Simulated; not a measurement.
**CaF2: a tetragonal deformation path**

The task here is to estimate one member of a computed series from the others.

Method: DFT LDA, scalar-relativistic, plane waves, PAW.

### The structure to begin with

The structure is tetragonal, space group P4/mmm (No. 123). Conventional cell: a = 3.750 Å, b = 3.750 Å, c = 3.023 Å, α = 90.00°, β = 90.00°, γ = 90.00°. Around Ca (site symmetry 4/mmm) lie 8 F at 2.41 Å. F (site symmetry mmm) has 4 Ca at 2.41 Å as nearest neighbours.

As a file:

```
Ca F
1.0
     3.74957    0.00000    0.00000
     0.00000    3.74957    0.00000
     0.00000    0.00000    3.02289
Ca F
1 2
Cartesian
  0.0000 0.0000 1.5114
  0.0000 1.8748 0.0000
  1.8748 0.0000 0.0000
```

It goes back to an entry of the Materials Project, which need not be the stable form.

The cell is taken as given, not relaxed at this level.

### The reference cell

Reference values: F = -3365.8042 eV; pressure -8.13 GPa; largest force 0.000 eV/Å; gap on the mesh 4.90 eV. It was computed beforehand with the settings of the runs below.

Set-up of the first run:

At fixed volume and fractional coordinates, lengths along (0.000, 0.000, 1.000) are scaled against those across it; ρ is that ratio over its starting value.

File input.yaml:

```yaml
crystal:
  lattice:
    - [3.9583012, 0.0, 0.0]
    - [0.0, 3.9583012, 0.0]
    - [0.0, 0.0, 2.7124945175]
  atoms:
    - { symbol: Ca, position: [0.0, 0.0, 0.5] }
    - { symbol: F, position: [0.0, 0.5, 0.0] }
    - { symbol: F, position: [0.5, 0.0, 0.0] }
basis:
  ecutwfc: 420
kpoints:
  mp_grid: { grid: [8, 8, 8] }
hamiltonian:
  xc: lda
scf:
  occupations: { method: gaussian, width: 0.05 }
output:
  forces: true
  stress: true
  eigenvalues: true
```

Run with:

```bash
> dft run input.yaml --threads 1 --pin off --max-ram 2560MiB --backend cpu --events-out ev --progress --plain --runs-dir out
```

Among the steps run: ρ = 0.850; ρ = 1.200; Point ρ = 0.920; ρ = 1.100; ρ = 0.960; ρ = 1.050; At ρ = 0.800; ρ = 1.300.

One of the session's tables, all rows but one given; the rest of the session is left out.

It belongs to the step «The scan collected». Collected from the runs (energy zero: the undisturbed cell):

```
    ρ  ΔE (meV/atom)  pressure (GPa)  gap on the mesh (eV)
0.800          264.0            -6.7                  4.13
0.850              ?               ?                     ?
0.920           34.7            -7.7                  4.86
0.960            7.6            -7.9                  4.94
1.000            0.0            -8.1                  4.90
1.050           15.0            -8.3                  4.68
1.100           54.4            -8.5                  4.33
1.200          197.4            -8.6                  3.41
1.300          414.0            -8.4                  2.35
```

Q: Estimate the row for ρ = 0.850 from the others.

Worked estimate for «ΔE (meV/atom)». A straight line through the neighbours (0.800, 264.0) and (0.920, 34.7) gives 264.0 + (34.7 − 264.0) × (0.850 − 0.800) / (0.920 − 0.800) = 168.5; a parabola fitted to 3 rows on both sides gives 141.5.

As computed: ΔE (meV/atom): 137.6; pressure (GPa): -7.2; gap on the mesh (eV): 4.50. In «ΔE (meV/atom)» the line misses by +30.9 and the parabola by +3.9.

Timing: 9 of the runs behind this (LDA single point; inputs of 3 atoms) needed 6 to 7.1 s of wall time each (median 6.4 s), on one thread of Intel Xeon at 2.5 GHz (Skylake/Cascade Lake). The hosts were shared with other jobs. The program was a development build.
